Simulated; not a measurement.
TaO$_{2}$: a faulty run and its cure

Someone meant to compute TaO$_{2}$ with PBE, plane waves and PAW and wrote this input.

```yaml
crystal:
  lattice:
    - [5.007146, 0.0, 0.0]
    - [0.0, 5.007146, 0.0]
    - [0.0, 0.0, 2.876101]
  atoms:
    - { symbol: Ta, position: [-0.0555559972, -0.0127702946, 0.4895494508] }
    - { symbol: Ta, position: [0.470434277, 0.501555515, -0.0378211749] }
    - { symbol: O, position: [0.7195498167, 0.2968067648, 0.5352415079] }
    - { symbol: O, position: [0.2650179288, 0.7426039422, 0.5159359668] }
    - { symbol: O, position: [0.1711011125, 0.2054160076, 0.0630386785] }
    - { symbol: O, position: [0.7626687609, 0.7598981893, 0.0023213489] }
basis:
  ecutwfc: 420
kpoints:
  mp_grid: { grid: [4, 4, 8] }
hamiltonian:
  xc: pbe
scf:
  occupations: { method: gaussian, width: 0.1 }
output:
  forces: true
  stress: true
  eigenvalues: true
relax:
  adjacent_minimum: "off"
  f_tol: 0.005
  max_steps: 2
  cell: { stress_tol: 0.05 }
```

Command:

```bash
dft run input.yaml --threads 1 --pin off --max-ram 2560MiB --backend cpu --events-out ev --progress --plain --runs-dir out
```

From the log (HF is the Harris–Foulkes energy, dr2 the density residual in eV):

```text
Basis set: ecut = 420 eV, 1413 PW (Γ), exchange–correlation on 72×72×40 points (8 copies of the dense FFT grid, shifted against one another)
Bands: 31, of which v1, the nominal top of the filled ones, is band 25 counted from 1 (24 counted from 0)
Symmetry: 1 space group operations
Space group: P1 (ITA 1), of the structure as read, at distance tolerance 4.2e-5 Å
k-points: 68 of 128 (time reversal used)
Initial density: superposition of atomic densities, corrected by the library's trained network
SCF iter   1: HF=-22139.028096 eV  Δρ=7.24e-3  dr2=3.54e-2
SCF iter   2: HF=-22139.025597 eV  Δρ=3.64e-3  dr2=1.05e-2
SCF iter   3: HF=-22139.024231 eV  Δρ=1.81e-3  dr2=4.14e-3
SCF iter   4: HF=-22139.023761 eV  Δρ=9.54e-4  dr2=1.24e-3
   ...
SCF 1 converged in 8 iterations: F = -22139.023586 eV  dr2 = 1.12e-8
relax step   1: F+E_penalty+E_count = -22139.02358580 eV  Δ(F+E_penalty+E_count) = +0.000e0 eV  max|allowed force component| = 2.503e0 eV/Å  Δτ_max = 0.0000 Å  P = +1.007 GPa  Ω = 72.108 Å³  (8 SCF iters, dr2 threshold 1.00e-7 eV, accepted)
Crystal: 6 atoms, lattice volume = 72.491 Å³
Basis set: ecut = 420 eV, 1411 PW (Γ), exchange–correlation on 72×72×40 points (8 copies of the dense FFT grid, shifted against one another)
Initial density: handed on by an earlier stage of this run
SCF iter  10: HF=-22139.635527 eV  Δρ=1.32e-6  dr2=1.48e-9
SCF iter  11: HF=-22139.635527 eV  Δρ=4.51e-7  dr2=8.38e-11
SCF iter  12: F=-22139.635527 eV  HF=-22139.635527 eV  Δρ=1.22e-7  dr2=7.52e-12
SCF 2 converged in 12 iterations: F = -22139.635527 eV  dr2 = 7.52e-12
relax step   2: F+E_penalty+E_count = -22139.63552749 eV  Δ(F+E_penalty+E_count) = -6.119e-1 eV  max|allowed force component| = 5.304e-1 eV/Å  Δτ_max = 0.1935 Å  P = -1.288 GPa  Ω = 72.491 Å³  energy of the carried Pulay correction = -1.605e-3 eV  (12 SCF iters, accepted)
Step failed. What follows is not a result of the run: it is the report of the last solve that finished, which converged after 12 SCF iterations.
Free energy (F): -22139.635527 eV
E sigma→0 (E₀):  -22139.627961 eV
Entropy (-TS):   -0.015133 eV (-2.522 meV/atom)
Fermi energy:    13.448042 eV
--- Forces (eV/Å), atoms counted from 1 ---
  atom   1  Ta     0.09536136    -0.32273486     0.30708270
  atom   2  Ta     0.45864322    -0.27803478     0.53037086
  atom   3  O     -0.25381541     0.38448746    -0.32898080
  atom   4  O     -0.35140780    -0.22421256    -0.32903498
  atom   5  O     -0.30277327     0.14372779    -0.33647877
  atom   6  O      0.35399181     0.29676692     0.15704135
--- Stress (GPa, compression-positive) ---
        1.039027       2.143664      -1.346408
        2.143664      -0.736728      -1.006777
       -1.346408      -1.006777      -6.177914
  P = ⅓ Tr σ = -1.9585 GPa (-19.585 kbar)
```

**Question.** Why did this happen?

**Answer.** The fault is a relaxation cut at too few steps. Forces or stress still stood over their tolerances at the last step allowed. The cure is more steps.

Fix:

```diff
 relax:
-  max_steps: 2
+  max_steps: 100
```

Result of the mended run: a pressure of -0.03 GPa, no gap.

Time of the mended run: 3.9 min on 1 thread of Intel(R) Xeon(R) Processor @ 2.50GHz (Skylake/Cascade Lake) (shared host), peak memory 0.42 GiB.